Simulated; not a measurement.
**CuO under changes of volume**

One of the cells (10.163 Å³/atom); the others are scaled copies at fixed shape and fractional positions:

```
Cu O
1.0
     2.34465   -1.71340    0.00000
     2.34465    1.71340    0.00000
    -0.86055    0.00000    5.05944
Cu O
2 2
Direct
  0.00320 0.49680 0.00000
  0.49680 0.00320 0.50000
  0.57140 0.40560 0.25370
  0.40560 0.57140 0.75370
```

```yaml
Program: an electronic-structure code
Functional: PBE
Potentials_or_basis: built-in PAW
Cutoff: "420 eV (not typed: the program's choice for these potentials)"
k_mesh: 10 × 10 × 5
Occupations: fermi-dirac, width 0.05 eV
Spin: no spin polarisation
```

```csv
volume (Å³/atom),energy over the lowest point (meV/atom),pressure (GPa),largest force (eV/Å)
9.553,51.05,19.0,0.960
9.756,30.14,14.1,0.888
9.959,15.20,9.7,0.821
10.163,5.54,5.7,0.759
10.366,?,?,?
10.569,0.00,-1.0,0.714
10.772,3.14,-3.9,0.710
```

Task: What does the run at 10.366 Å³/atom give?

Result: Energy over the lowest point 0.64 meV/atom; pressure 2.2 GPa; largest force 0.724 eV/Å.

Worked out: A Birch-Murnaghan fit of order 3 (a polynomial in V^(-2/3)) to the other rows has its minimum at 10.50 Å³/atom with B0 = V·E''(V) = 160 GPa and B' = 4.9 at fixed shape and positions, which overstates the stiffness. It gives 0.66 meV/atom at 10.366 Å³/atom, against the run's 0.64, and -dE/dV = 2.1 GPa, against 2.2.

Energies are extrapolated to zero smearing.

Caveats: the run has no spin polarisation.

Time and hardware: 7 timed runs behind this (PBE single point; inputs of 4 atoms) needed 6.1 to 10 s of wall time each (median 7.5 s), on 2 threads of Arm Neoverse V1. Launch command: `dft run input.yaml --threads 2 --pin off --max-ram 5632MiB --backend cpu --events-out ev --progress --plain --runs-dir out`. The hosts were shared with other jobs. The program was a development build.
